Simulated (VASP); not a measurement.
AlAs:

```
Al As
1.0
     0.00000    2.64846    2.64846
     2.64846    0.00000    2.64846
     2.64846    2.64846    0.00000
Al As
1 1
Direct
  0.50000 0.50000 0.50000
  0.00000 0.00000 0.00000
```

Measurements of this composition are mostly on another form, of space group No. 216.

Base run:

| Item | Value |
| --- | --- |
| Program | VASP 6.6.1 |
| Functional | PBE |
| Potentials or basis | VASP PAW PBE potentials, release 64 (Al, As) |
| Cutoff | 520 eV |
| k mesh | 6 × 6 × 6 |
| Occupations | gaussian, width 0.1 eV |
| Spin | no spin polarisation |

Its results: band gap on the k mesh none (metal or under the smearing width); pressure 1.0 GPa.

Task: The run is repeated on the same cell with these changes: k mesh from 6 × 6 × 6 to 8 × 8 × 8. What comes out?

Result: Band gap on the k mesh none (metal or under the smearing width); pressure 0.2 GPa.

Time and hardware: of two timed runs behind this (PBE single point; inputs of 2 atoms), the shorter took 10 s of wall time and the longer 16 s, on one MPI rank of AMD EPYC 7R43 (Zen 3). Launch command: `mpirun -np 1 vasp_std > vasp.out`. The hosts were shared, so the times are rough.
